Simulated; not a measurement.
One relaxed cell of KAuCl4 at several levels

A database entry relaxed whole under r2SCAN at zero pressure (P2_1/c, No. 14):

```xyz
24
Lattice="8.7640 0.0000 -0.0359 0.0000 6.4158 0.0000 -1.2837 0.0000 12.1752" Properties=species:S:1:pos:R:3 pbc="T T T"
K     6.5157    2.8646    3.8374
K     1.6064    6.0725    2.2143
K     0.9645    3.5512    8.3019
K     5.8739    0.3433    9.9250
Au    0.0000    3.2079    0.0000
Au   -0.6419    0.0000    6.0876
Au    4.3820    3.2079   -0.0180
Au    3.7401    0.0000    6.0697
Cl    7.5838    5.0951    0.5527
Cl    0.5383    1.8872    5.4990
Cl   -0.1035    1.3207   11.5866
Cl    6.9419    4.5286    6.6403
Cl    5.8091    1.5999    0.8128
Cl    2.3130    4.8078    5.2389
Cl    1.6711    4.8160   11.3265
Cl    5.1672    1.6080    6.9004
Cl    4.2229    4.1834    2.0607
Cl    3.8992    0.9755    3.9910
Cl    3.2573    2.2324   10.0786
Cl    3.5811    5.4404    8.1483
Cl    0.5958    2.8816    2.2041
Cl    7.5263    6.0895    3.8476
Cl    6.8844    3.5342    9.9352
Cl   -0.0460    0.3263    8.2918
```

Its volume is 28.51 Å³ an atom, +3.3 % against the entry's 27.61, a cell as deposited in COD (1992).

Single points on this cell with plane-wave PAW DFT (r2SCAN 500 eV, hybrids 420 eV; fermi-dirac occupations of width 0.020 eV; no moments): r2SCAN on a 4×4×4 Γ-centred mesh; r2SCAN with spin-orbit coupling on a 2×4×2 Γ-centred mesh; HSE06 on a 2×4×2 Γ-centred mesh; PBE0 on a 2×4×2 Γ-centred mesh.

Task: How do gap, pressure and charges move from level to level?

Result: The runs give:

| level | gap (eV), or kind | pressure (GPa) | Bader charge of K (e) | Bader charge of Au (e) | Bader charge of Cl (e) |
| --- | --- | --- | --- | --- | --- |
| r2SCAN | 1.65 | 0.0 | +0.88 | +0.84 | -0.43 |
| r2SCAN with spin-orbit coupling | 1.65 | -0.1 | +0.88 | +0.85 | -0.43 |
| HSE06 | 2.65 | 0.1 | +0.89 | +0.84 | -0.43 |
| PBE0 | 3.40 | 0.0 | +0.89 | +0.85 | -0.43 |

Under r2SCAN the gap is 1.65 eV, over mesh and band path. HSE06 moves it by +1.00 eV and PBE0 by +1.74 eV; PBE0 keeps its exact exchange at long range, which widens the gap over HSE06's by 0.74 eV on their common mesh. Spin-orbit coupling moves the r2SCAN gap by +0.00 eV.

Caveats: the relaxation kept the start's symmetry; HSE06 is read on its mesh and at the zone's corners, PBE0 on its mesh alone; hybrid pressures are good to a few tenths of a GPa; pressure is positive in compression.

Cost: 5 timed runs behind this (inputs of 24 atoms) needed 1.8 to 19 min of wall time each (median 4.4 min), on 6 threads of Intel Xeon 6975P-C (Granite Rapids). Launch command: `dft run input.yaml --threads 6 --pin off --max-ram 14336MiB --backend cpu --events-out ev --progress --plain --runs-dir out`. The hosts were shared with other jobs. The program was a development build.
